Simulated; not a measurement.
A plane-wave DFT run (scalar-relativistic PAW potentials unless the input names others): input and command.

```yaml
crystal:
  lattice:
    - [3.2790275604, 0.0, 0.0]
    - [-1.6395137802, 2.839721167, 0.0]
    - [0.0, 0.0, 12.7886113462]
  atoms:
    - { symbol: W, position: [0.2653037086, 0.616865525, 0.25] }
    - { symbol: W, position: [0.7346962914, 0.383134475, 0.75] }
    - { symbol: Se, position: [0.4009847949, 0.7161909737, 0.6182912225] }
    - { symbol: Se, position: [0.5990152051, 0.2838090263, 0.1182912225] }
    - { symbol: Se, position: [0.4009847949, 0.7161909737, 0.8817087775] }
    - { symbol: Se, position: [0.5990152051, 0.2838090263, 0.3817087775] }
basis:
  ecutwfc: 420
kpoints:
  mp_grid: { grid: [12, 12, 2] }
hamiltonian:
  xc: pbe
  dispersion: d3bj
scf:
  max_iter: 50
output:
  forces: true
  eigenvalues: true
  stress: true
```

```bash
dft run input.yaml --threads 2 --pin off --max-ram 5120MiB --backend cpu --events-out ev --progress --plain --runs-dir out
```

Task: What is wrong with this input?

Result: The program refuses it, because of no occupation method (scf.occupations: {"method": "gaussian", "width": 0.05} → not typed). With the sound run's settings it is accepted.

Abridged log:
```
Error: YAML parse error: `scf.occupations.method` is required: fixed only where the cell keeps a band gap throughout the run, explicit beside scf.occupations.values (under evaluate: without them), else a smearing such as fermi_dirac (scf.occupations.width is optional; its entry in the input reference gives the default)
```